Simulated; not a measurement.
## Deforming LaI$_{2}$

```xyz
3
Lattice="-1.9610 1.9610 6.9850 1.9610 -1.9610 6.9850 1.9610 1.9610 -6.9850" Properties=species:S:1:pos:R:3 pbc="T T T"
La    0.0000    0.0000    0.0000
I     0.0000    0.0000    5.0991
I     0.0000    0.0000    8.8710
```

Atom numbers follow the list: La1, I2, I3.

The cell is COD entry 1529708, as deposited and not checked against the literature; nothing was relaxed.

No spin–orbit coupling, which matters for the heavy atoms here.

Method: DFT, PBEsol, all-electron PAW with datasets made for the crystal, scalar-relativistic.

The runs use a Γ-centred 9×9×9 k mesh, Fermi–Dirac smearing of 0.02 eV, cutoff 260 eV (chosen by the program for this cell), no spin polarisation.

The unchanged cell is at -1.21 GPa.

In a metal, stresses and small energies carry noise from the k mesh.

x, y and z are the Cartesian axes of the cell as listed; fractional coordinates follow a strain, and an engineering shear is twice the off-diagonal strain component.

With equal xy, yz and zx engineering shear strains of -2 %: energy change +4 meV/atom; stress change (xx, yy, zz, yz, xz, xy) 0.08, 0.08, 0.08, 0.53, 0.53, 0.69 GPa, compression positive; change of the force on I2 (-0.078, -0.078, -0.013) eV/Å.

(1) With this change (equal xy, yz and zx engineering shear strains of -1 %), what becomes of the energy and stress and forces?

(2) With this change (equal xy, yz and zx engineering shear strains of +1 %), what becomes of the energy and stress and forces?

(3) With this change (equal xy, yz and zx engineering shear strains of +2 %), what becomes of the energy and stress and forces?

## Answers

(1) Energy change under 1 meV/atom; stress change (xx, yy, zz, yz, xz, xy) 0.02, 0.02, 0.02, 0.25, 0.25, 0.33 GPa, compression positive; change of the force on I2 (-0.036, -0.036, -0.003) eV/Å.

(2) Energy change under 1 meV/atom; stress change (xx, yy, zz, yz, xz, xy) 0.02, 0.02, 0.02, -0.21, -0.21, -0.30 GPa, compression positive; change of the force on I2 (0.030, 0.030, -0.003) eV/Å.

(3) Energy change +3 meV/atom; stress change (xx, yy, zz, yz, xz, xy) 0.07, 0.07, 0.07, -0.40, -0.40, -0.56 GPa, compression positive; change of the force on I2 (0.056, 0.056, -0.012) eV/Å.

Run times: 5 timed runs behind this (inputs of 3 atoms) took 54 to 95 s of wall time each (median 89 s), on one thread of AMD EPYC 7R43 (Zen 3) or Arm Neoverse V2. Launch command: `dft run input.yaml --threads 1 --pin off --max-ram 4096MiB --backend cpu --events-out ev --progress --plain --runs-dir out`. The hosts were shared, so the times are rough. The program was a development build.
